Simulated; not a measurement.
**Ga2AsP: do energies and stresses tell the same story?**

Method: DFT PBEsol, scalar-relativistic, plane waves, PAW.

Plane waves to 420 eV, a k mesh through Γ of 12×12×12 on the computed 4-atom cell and Gaussian smearing (0.02 eV); no spin polarisation.

Relaxed cell: R3m, a = 3.922 Å, b = 3.922 Å, c = 19.226 Å, α = 90.00°, β = 90.00°, γ = 120.00°, 4 atoms in the primitive cell. Whether it is the stable form of this composition wasn't checked.

Energies at zero smearing and pressures from the stress tensor, at volumes with shape and atoms relaxed:
| V (Å³/atom) | E − E(first) (meV/atom) | P (GPa) |
| --- | --- | --- |
| 20.064 | 0.00 | 5.46 |
| 20.704 | -15.74 | 2.50 |
| 21.345 | -20.61 | 0.00 |
| 21.985 | -16.28 | -2.11 |
| 22.625 | -4.17 | -3.90 |

Problem. Check P = −dE/dV between neighbouring volumes, and get the bulk modulus from the pressures alone.

Solution. With 1 eV/Å³ = 160.2 GPa:
| middle V (Å³/atom) | −ΔE/ΔV (GPa) | mean P (GPa) |
| --- | --- | --- |
| 20.384 | 3.938 | 3.979 |
| 21.024 | 1.218 | 1.253 |
| 21.665 | -1.084 | -1.053 |
| 22.305 | -3.029 | -3.003 |

The two differ by 0.04 GPa at most. The mean of two end pressures misses the average over a step by about ΔV² P″/12, up to 0.04 GPa here; with that taken off 0.00 GPa remains. Around V = 21.345 Å³/atom, the two neighbours give B = −V ΔP/ΔV = 21.345 × 4.61 / 1.281 = 76.9 GPa, against B0 = 76.5 GPa from the Birch–Murnaghan fit of the energies.

Wall times with 4 atoms in the input, where recorded: PBEsol cell relaxation, 21 s on 4 threads; PBEsol fixed-volume relaxation (5 runs), 1.7 to 3.1 min each on one thread; PBEsol single point, 5.7 min on one thread. They ran on various Arm Neoverse and Intel Xeon processors. The times give a sense of scale, and aren't a controlled comparison. The hosts were shared, and the program was a development build.
